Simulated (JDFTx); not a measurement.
# Co (P6_3/mmc) in JDFTx: notebook

One crystal, Co, is run at these levels: PBE+U; tasks: single point, band structure.

Everything below comes from runs of JDFTx 1.7.0 (patched build). Logs are shortened: lines on timing, memory, paths and dates and some standing lists are left out, and cuts for length are marked. The log counts tension as positive stress, the text compression.

### 1 The crystal as given

It takes space group P6_3/mmc (No. 194, hexagonal). The conventional cell has a = 2.472 Å, b = 2.472 Å, c = 4.021 Å, α = 90.00°, β = 90.00°, γ = 120.00°. Around Co (site symmetry -6m2) lie 12 Co at 2.47 Å.

### 2 Single point, PBE+U, collinear spin, ferromagnetic start

Contents of Co.in:

```
lattice \
    4.6714027971    -2.3357013986     0.0000000000 \
    0.0000000000     4.0455534936     0.0000000000 \
    0.0000000000     0.0000000000     7.5988610189
coords-type Cartesian
ion Co     2.3357013988     1.3485178311     5.6991457641 1
ion Co    -0.0000000002     2.6970356625     1.8997152547 1

ion-species pseudo/Co.upf
elec-cutoff 48 384
elec-ex-corr gga-PBE
kpoint-folding 5 5 3
elec-smearing Fermi 0.0018374661
elec-n-bands 26
spintype z-spin
initial-magnetic-moments Co 2 2
elec-initial-magnetization 4 no
add-U Co d 0.146997
electronic-SCF nIterations 100 energyDiffThreshold 1e-09
electronic-minimize nIterations 30 energyDiffThreshold 1e-7
converge-empty-states yes
forces-output-coords Cartesian

dump-name run.$VAR
dump End Ecomponents EigStats BandEigs Kpoints Forces Stress ElecDensity RhoAtom Dtot
```

Potentials or basis: PseudoDojo-SR-PBE-0.5-standard with smoothed tails.

Run with:

```sh
jdftx -c 1 -i Co.in -o Co.out
```

What it wrote:

```text
*************** JDFTx 1.7.0 (patched build) ***************

Input parsed successfully to the following command list (including defaults):
[... the input with its defaults ...]

---------- Setting up symmetries ----------

Found 24 point-group symmetries of the bravais lattice
Found 24 space-group symmetries with basis
Applied RMS atom displacement 2.39936e-10 bohrs to make symmetries exact.

---------- Initializing the Grid ----------
R =
[       4.6714      -2.3357            0  ]
[            0      4.04555            0  ]
[            0            0      7.59886  ]
unit cell volume = 143.606
G =
[    1.34503   0.776554         -0  ]
[          0    1.55311          0  ]
[          0         -0   0.826859  ]
Minimum fftbox size, Smin = [  44  44  68  ]
Chosen fftbox size, S = [  48  48  70  ]

---------- Initializing tighter grid for wavefunction operations ----------
R =
[       4.6714      -2.3357            0  ]
[            0      4.04555            0  ]
[            0            0      7.59886  ]
unit cell volume = 143.606
G =
[    1.34503   0.776554         -0  ]
[          0    1.55311          0  ]
[          0         -0   0.826859  ]
Minimum fftbox size, Smin = [  32  32  48  ]
Chosen fftbox size, S = [  32  32  48  ]

---------- Exchange Correlation functional ----------
Initalized PBE GGA exchange.
Initalized PBE GGA correlation.

---------- Setting up pseudopotentials ----------
Width of ionic core gaussian charges (only for fluid interactions / plotting) set to 0

Reading pseudopotential file 'pseudo/Co.upf':
  'Co' pseudopotential, 'PBE' functional
  Generated using ONCVPSP code by D. R. Hamann
  17 valence electrons, 4 orbitals, 6 projectors, 1001 radial grid points, with lMax = 2
    3S    l: 0   occupation:  2.0   eigenvalue: -3.763303
    3P    l: 1   occupation:  6.0   eigenvalue: -2.412101
    3D    l: 2   occupation:  7.0   eigenvalue: -0.301498
    4S    l: 0   occupation:  2.0   eigenvalue: -0.201022
  Core radius for overlap checks: 1.60 bohrs.

Initialized 1 species with 2 total atoms.

Folded 1 k-points by 5x5x3 to 75 k-points.

---------- Setting up k-points, bands, fillings ----------
Reduced to 10 k-points under symmetry.
Computing the number of bands and number of electrons
Calculating initial fillings.
nElectrons:  34.000000   nBands: 26   nStates: 20

----- Setting up reduced wavefunction bases (one per k-point) -----
average nbasis = 2280.707 , ideal nbasis = 2281.023

---------- Setting up ewald sum ----------
Optimum gaussian width for ewald sums = 1.861214 bohr.
Real space sum over 1521 unit cells with max indices [  6  6  4  ]
Reciprocal space sum over 2057 terms with max indices [  5  5  8  ]

---------- Allocating electronic variables ----------
Initializing wave functions:  linear combination of atomic orbitals
Note: number of bands (26) exceeds available atomic orbitals (20)
Co (M=2) pseudo-atom majority spin occupations:   s ( 1 0.5 )  p ( 3 )  d ( 5 )
Co (M=2) pseudo-atom minority spin occupations:   s ( 1 0 )  p ( 3 )  d ( 3.5 )
	FillingsUpdate:  mu: +1.279659917  nElectrons: 34.000000  magneticMoment: [ Abs: 2.01389  Tot: +2.00000 ]
LCAOMinimize: Iter:   0  F: -282.6904912635776554  |grad|_K:  1.585e-02  alpha:  1.000e+00
	FillingsUpdate:  mu: +0.845479771  nElectrons: 34.000000  magneticMoment: [ Abs: 2.97171  Tot: +2.77441 ]
LCAOMinimize: Iter:   1  F: -284.6265008930005820  |grad|_K:  6.600e-03  alpha:  3.854e-01  linmin: -3.495e-01  cgtest:  5.524e-01
LCAOMinimize: Encountered beta<0, resetting CG.
[... 40 lines of inner loops ...]
LCAOMinimize: Iter:  16  F: -284.7623941248116921  |grad|_K:  6.971e-06  alpha:  1.587e+00  linmin:  5.101e-03  cgtest: -5.839e-03
	FillingsUpdate:  mu: +0.735435775  nElectrons: 34.000000  magneticMoment: [ Abs: 4.13331  Tot: +3.91999 ]
LCAOMinimize: Iter:  17  F: -284.7623943405444606  |grad|_K:  2.589e-06  alpha:  6.681e-01  linmin:  7.457e-04  cgtest:  4.194e-02
LCAOMinimize: Converged (|Delta F|<1.000000e-06 for 2 iters).

-------- Electronic minimization -----------
Will mix electronic density at each iteration.
	FillingsUpdate:  mu: +0.735435775  nElectrons: 34.000000  magneticMoment: [ Abs: 4.13331  Tot: +3.91999 ]
	FillingsUpdate:  mu: +0.731943389  nElectrons: 34.000000  magneticMoment: [ Abs: 4.13331  Tot: +3.91999 ]
SCF: Cycle:  0   F: -284.788926127936747   dF: -2.653e-02   |Residual|: 9.951e-02   |deigs|: 7.004e-02
	FillingsUpdate:  mu: +0.717207220  nElectrons: 34.000000  magneticMoment: [ Abs: 4.21619  Tot: +3.91999 ]
SCF: Cycle:  1   F: -284.795086751460190   dF: -6.161e-03   |Residual|: 3.562e-02   |deigs|: 1.962e-02
	FillingsUpdate:  mu: +0.719900445  nElectrons: 34.000000  magneticMoment: [ Abs: 4.17521  Tot: +3.91978 ]
SCF: Cycle:  2   F: -284.795530800459858   dF: -4.440e-04   |Residual|: 1.169e-02   |deigs|: 4.032e-03
	FillingsUpdate:  mu: +0.720353498  nElectrons: 34.000000  magneticMoment: [ Abs: 4.17759  Tot: +3.91996 ]
SCF: Cycle:  3   F: -284.795537477124526   dF: -6.677e-06   |Residual|: 3.635e-03   |deigs|: 6.739e-04
	FillingsUpdate:  mu: +0.720236971  nElectrons: 34.000000  magneticMoment: [ Abs: 4.17754  Tot: +3.91995 ]
SCF: Cycle:  4   F: -284.795538739242375   dF: -1.262e-06   |Residual|: 1.547e-03   |deigs|: 1.704e-04
	FillingsUpdate:  mu: +0.720194947  nElectrons: 34.000000  magneticMoment: [ Abs: 4.17598  Tot: +3.91991 ]
SCF: Cycle:  5   F: -284.795538796246660   dF: -5.700e-08   |Residual|: 5.397e-04   |deigs|: 9.708e-05
	FillingsUpdate:  mu: +0.720227943  nElectrons: 34.000000  magneticMoment: [ Abs: 4.17611  Tot: +3.91991 ]
SCF: Cycle:  6   F: -284.795538876877629   dF: -8.063e-08   |Residual|: 2.269e-04   |deigs|: 6.817e-05
	FillingsUpdate:  mu: +0.720231137  nElectrons: 34.000000  magneticMoment: [ Abs: 4.17630  Tot: +3.91992 ]
SCF: Cycle:  7   F: -284.795538884021482   dF: -7.144e-09   |Residual|: 1.744e-04   |deigs|: 5.103e-05
	FillingsUpdate:  mu: +0.720231872  nElectrons: 34.000000  magneticMoment: [ Abs: 4.17643  Tot: +3.91992 ]
SCF: Cycle:  8   F: -284.795538887000362   dF: -2.979e-09   |Residual|: 1.231e-04   |deigs|: 4.094e-05
	FillingsUpdate:  mu: +0.720236342  nElectrons: 34.000000  magneticMoment: [ Abs: 4.17655  Tot: +3.91992 ]
SCF: Cycle:  9   F: -284.795538889377099   dF: -2.377e-09   |Residual|: 4.507e-05   |deigs|: 3.559e-05
	FillingsUpdate:  mu: +0.720238651  nElectrons: 34.000000  magneticMoment: [ Abs: 4.17658  Tot: +3.91992 ]
SCF: Cycle: 10   F: -284.795538889816953   dF: -4.399e-10   |Residual|: 1.612e-05   |deigs|: 3.291e-05
	FillingsUpdate:  mu: +0.720239261  nElectrons: 34.000000  magneticMoment: [ Abs: 4.17660  Tot: +3.91992 ]
SCF: Cycle: 11   F: -284.795538889888235   dF: -7.128e-11   |Residual|: 5.206e-06   |deigs|: 3.008e-05
SCF: Converged (|Delta E|<1.000000e-09 for 2 iters).

Setting wave functions to eigenvectors of Hamiltonian
Converging empty states (this may take a while): |deigs|: 8.555e-04

# Stress tensor in Cartesian coordinates [Eh/a0^3]:
[ -0.000269684            0            0  ]
[            0 -0.000269684            0  ]
[            0            0  -0.00115281  ]

# Ionic positions in cartesian coordinates:
ion Co   2.335701398583333   1.348517831200000   5.699145764124999 1
ion Co   0.000000000016666   2.697035662400000   1.899715254674999 1

# Forces in Cartesian coordinates:
force Co   0.000000000000000  -0.000000000000000   0.000000000000000 1
force Co  -0.000000000000000   0.000000000000000   0.000000000000000 1

# Energy components:
   Eewald =     -200.8186204397056827
       EH =       74.6790754887653350
     Eloc =     -221.8616278813399845
      Enl =      -37.7775401517866882
      Exc =      -56.1666565772282667
 Exc_core =       21.0945619236208515
       KE =      135.8923808206441208
        U =        0.1633582035464242
-------------------------------------
     Etot =     -284.7950686134838634
       TS =        0.0004702764043465
-------------------------------------
        F =     -284.7955388898882347

IonicMinimize: Iter:   0  F: -284.795538889888235  |grad|_K:       -nan
IonicMinimize: None of the convergence criteria satisfied after 0 iterations.

#--- Lowdin population analysis ---
# oxidation-state Co +0.220 +0.220
# magnetic-moments Co +2.030 +2.030

Dumping 'run.eigStats' ...
	eMin: -2.801022 at state 0 ( [ +0.000000 +0.000000 +0.000000 ] spin 1 )
	HOMO: +0.717961 at state 15 ( [ +0.000000 +0.400000 +0.333333 ] spin -1 )
	mu  : +0.720239
	LUMO: +0.726041 at state 16 ( [ +0.200000 +0.200000 +0.000000 ] spin -1 )
	eMax: +1.684363 at state 11 ( [ +0.000000 +0.000000 +0.333333 ] spin -1 )
	HOMO-LUMO gap: +0.008080
	Optical gap  : +0.011044 at state 15 ( [ +0.000000 +0.400000 +0.333333 ] spin -1 )
Done!
[note: the HOMO, LUMO and gaps printed at the end count levels as full or empty at half filling, so they show a gap where a level is partly filled]
```

Run time: 60 s. Hardware: 1 thread of Intel Xeon Platinum 8488C (Sapphire Rapids), shared host; peak memory 0.16 GiB.

The run converged, but some of its settings lie outside the range that counts as converged, so its numbers aren't taken as properties of the crystal.

What came out:

```yaml
Free_energy: -7749.6814 eV
Pressure: 16.6 GPa
Band_gap_on_the_k_mesh: none (metal or under the smearing width)
Net_moment: 3.92 μB per cell
Absolute_moment: 4.18 μB per cell
Site_moments: Co +2.03 μB
```

Caveat: the k mesh is coarse (spacing up to 0.59 Å⁻¹), so the values aren't converged; the U is typed as a test and isn't derived for this compound.

### 3 Band structure, PBE+U, collinear spin, ferromagnetic start

Contents of bands.in:

```
lattice \
    4.6714027971    -2.3357013986     0.0000000000 \
    0.0000000000     4.0455534936     0.0000000000 \
    0.0000000000     0.0000000000     7.5988610189
coords-type Cartesian
ion Co     2.3357013988     1.3485178311     5.6991457641 1
ion Co    -0.0000000002     2.6970356625     1.8997152547 1

ion-species pseudo/Co.upf
elec-cutoff 48 384
elec-ex-corr gga-PBE
elec-smearing Fermi 0.0018374661
elec-n-bands 26
spintype z-spin
initial-magnetic-moments Co 2 2
elec-initial-magnetization 3.91992 yes
add-U Co d 0.146997
electronic-minimize nIterations 30 energyDiffThreshold 1e-06
davidson-band-ratio 1.3
forces-output-coords Cartesian
include path.kpoints
symmetries none
fix-electron-density run.$VAR

dump-name bands.$VAR
dump End Ecomponents EigStats BandEigs Kpoints Forces
```

Contents of path.kpoints:

```
kpoint +0.0000000000 +0.0000000000 +0.0000000000 0.020000000000
kpoint +0.0833333333 +0.0000000000 +0.0000000000 0.020000000000
kpoint +0.1666666667 +0.0000000000 +0.0000000000 0.020000000000
kpoint +0.2500000000 +0.0000000000 +0.0000000000 0.020000000000
kpoint +0.3333333333 +0.0000000000 +0.0000000000 0.020000000000
kpoint +0.4166666667 +0.0000000000 +0.0000000000 0.020000000000
kpoint +0.5000000000 +0.0000000000 +0.0000000000 0.020000000000
kpoint +0.4444444444 +0.1111111111 +0.0000000000 0.020000000000
kpoint +0.3888888889 +0.2222222222 +0.0000000000 0.020000000000
kpoint +0.3333333333 +0.3333333333 +0.0000000000 0.020000000000
kpoint +0.2916666667 +0.2916666667 +0.0000000000 0.020000000000
kpoint +0.2500000000 +0.2500000000 +0.0000000000 0.020000000000
kpoint +0.2083333333 +0.2083333333 +0.0000000000 0.020000000000
kpoint +0.1666666667 +0.1666666667 +0.0000000000 0.020000000000
kpoint +0.1250000000 +0.1250000000 +0.0000000000 0.020000000000
kpoint +0.0833333333 +0.0833333333 +0.0000000000 0.020000000000
kpoint +0.0416666667 +0.0416666667 +0.0000000000 0.020000000000
kpoint +0.0000000000 +0.0000000000 +0.0000000000 0.020000000000
kpoint +0.0000000000 +0.0000000000 +0.1666666667 0.020000000000
kpoint +0.0000000000 +0.0000000000 +0.3333333333 0.020000000000
kpoint +0.0000000000 +0.0000000000 +0.5000000000 0.020000000000
kpoint +0.0714285714 +0.0000000000 +0.5000000000 0.020000000000
kpoint +0.1428571429 +0.0000000000 +0.5000000000 0.020000000000
kpoint +0.2142857143 +0.0000000000 +0.5000000000 0.020000000000
kpoint +0.2857142857 +0.0000000000 +0.5000000000 0.020000000000
kpoint +0.3571428571 +0.0000000000 +0.5000000000 0.020000000000
kpoint +0.4285714286 +0.0000000000 +0.5000000000 0.020000000000
kpoint +0.5000000000 +0.0000000000 +0.5000000000 0.020000000000
kpoint +0.4583333333 +0.0833333333 +0.5000000000 0.020000000000
kpoint +0.4166666667 +0.1666666667 +0.5000000000 0.020000000000
kpoint +0.3750000000 +0.2500000000 +0.5000000000 0.020000000000
kpoint +0.3333333333 +0.3333333333 +0.5000000000 0.020000000000
kpoint +0.2962962963 +0.2962962963 +0.5000000000 0.020000000000
kpoint +0.2592592593 +0.2592592593 +0.5000000000 0.020000000000
kpoint +0.2222222222 +0.2222222222 +0.5000000000 0.020000000000
kpoint +0.1851851852 +0.1851851852 +0.5000000000 0.020000000000
kpoint +0.1481481481 +0.1481481481 +0.5000000000 0.020000000000
kpoint +0.1111111111 +0.1111111111 +0.5000000000 0.020000000000
kpoint +0.0740740741 +0.0740740741 +0.5000000000 0.020000000000
kpoint +0.0370370370 +0.0370370370 +0.5000000000 0.020000000000
kpoint +0.0000000000 +0.0000000000 +0.5000000000 0.020000000000
kpoint +0.5000000000 +0.0000000000 +0.5000000000 0.020000000000
kpoint +0.5000000000 +0.0000000000 +0.3333333333 0.020000000000
kpoint +0.5000000000 +0.0000000000 +0.1666666667 0.020000000000
kpoint +0.5000000000 +0.0000000000 +0.0000000000 0.020000000000
kpoint +0.3333333333 +0.3333333333 +0.0000000000 0.020000000000
kpoint +0.3333333333 +0.3333333333 +0.1250000000 0.020000000000
kpoint +0.3333333333 +0.3333333333 +0.2500000000 0.020000000000
kpoint +0.3333333333 +0.3333333333 +0.3750000000 0.020000000000
kpoint +0.3333333333 +0.3333333333 +0.5000000000 0.020000000000
```

Potentials or basis: PseudoDojo-SR-PBE-0.5-standard with smoothed tails.

Run with:

```sh
jdftx -c 1 -i bands.in -o bands.out
```

Run time: 39 s. Hardware: 1 thread of Intel Xeon Platinum 8488C (Sapphire Rapids), shared host; peak memory 0.17 GiB.

The run converged, but some of its settings lie outside the range that counts as converged, so its numbers aren't taken as properties of the crystal.

What came out:

```yaml
Band_gap_along_the_path: none (metal or under the smearing width)
```

Caveat: the k mesh is coarse (spacing up to 0.59 Å⁻¹), so the values aren't converged; the U is typed as a test and isn't derived for this compound.

### 4 Single point, PBE+U, collinear spin, ferromagnetic start

Edit Co.in of step 2 so:

```diff
@@ -17,3 +17,3 @@
 elec-initial-magnetization 4 no
-add-U Co d 0.146997
+add-U Co d 0.220496
 electronic-SCF nIterations 100 energyDiffThreshold 1e-09
@@ -24,2 +24,2 @@
 dump-name run.$VAR
-dump End Ecomponents EigStats BandEigs Kpoints Forces Stress ElecDensity RhoAtom Dtot
+dump End Ecomponents EigStats BandEigs Kpoints Forces Stress ElecDensity RhoAtom
```

Run with:

```sh
jdftx -c 1 -i Co.in -o Co.out
```

It took 51 s on 1 thread of Intel Xeon Platinum 8488C (Sapphire Rapids), shared host; peak memory 0.16 GiB.

The run converged, but some of its settings lie outside the range that counts as converged, so its numbers aren't taken as properties of the crystal.

Results:

```yaml
Free_energy: -7748.0119 eV
Pressure: 44.6 GPa
Band_gap_on_the_k_mesh: none (metal or under the smearing width)
Net_moment: 3.92 μB per cell
Absolute_moment: 4.08 μB per cell
Site_moments: Co +2.03 μB
```

Caveat: the k mesh is coarse (spacing up to 0.59 Å⁻¹), so the values aren't converged; the pressure on the cell as given is tens of GPa; the U is typed as a test and isn't derived for this compound.
